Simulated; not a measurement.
## Yb4Cl6O: do the settings matter for the field gradients?

Cell: a COD entry, taken as it stands.

Space group P6_3mc (No. 186); a = 9.1460, c = 6.8940 Å, γ = 120.00°.

```
site  Wyckoff  site symmetry       x       y       z
 Yb1       2b            3m.  0.3333  0.6667  0.4333
 Yb3       6c            .m.  0.1966  0.8033  0.0000
 Cl9       6c            .m.  0.4660  0.5340  0.7117
Cl15       6c            .m.  0.1380  0.8620  0.3885
   O       2b            3m.  0.3333  0.6667  0.1076
```

One atom of each set is listed.

Reference run. Computed with an electronic-structure code: DFT, PBE, plane waves and PAW, scalar-relativistic, 420 eV cutoff, Γ-centred 3×3×3 k-points, Fermi–Dirac smearing 0.02 eV.

**Question.** The input is changed as follows: `scf.mixing.algorithm`: not typed → msr1; `scf.mixing.beta`: not typed → 0.7; `hamiltonian.xc`: pbe → rpbe. What happens to V_zz (10²¹ V/m²) and η?

**Answer.** 

```tsv
site	V_zz reference	η reference	V_zz changed	η changed
Yb1	-29.3	0.00	-29.3	0.00
Yb3	-22.0	0.14	-21.8	0.14
Cl9	2.25	0.02	2.23	0.06
Cl15	-2.30	0.05	-2.36	0.07
O	0.25	0.00	0.24	0.00
```

The largest change of V_zz is on Yb3, from -22.0 to -21.8. In per cent, |V_zz| changes by -1 to 0 on Yb, -1 to +3 on Cl (all sites that start above 0.5). SCF iterations: 12 and 12.

On the reference run: The values hang on the deposited positions: relaxing the atoms moves V_zz on O from 0.25 to 0.16. Without spin–orbit coupling the gradients at and beside Yb can be off by some per cent, at some sites by more. With a gap of 0.5 eV on this mesh, small gradients can still move by 0.1 × 10²¹ V/m² or more as the k-mesh gets denser.

Run times: 3 timed runs behind this (inputs of 22 atoms) took 54 s to 2.6 min of wall time each, on one thread of Intel Xeon 6975P-C (Granite Rapids). Launch command: `dft run input.yaml --threads 1 --pin off --max-ram 3072MiB --backend cpu --events-out ev --progress --plain --runs-dir out`. The hosts were shared, and the program was a development build.
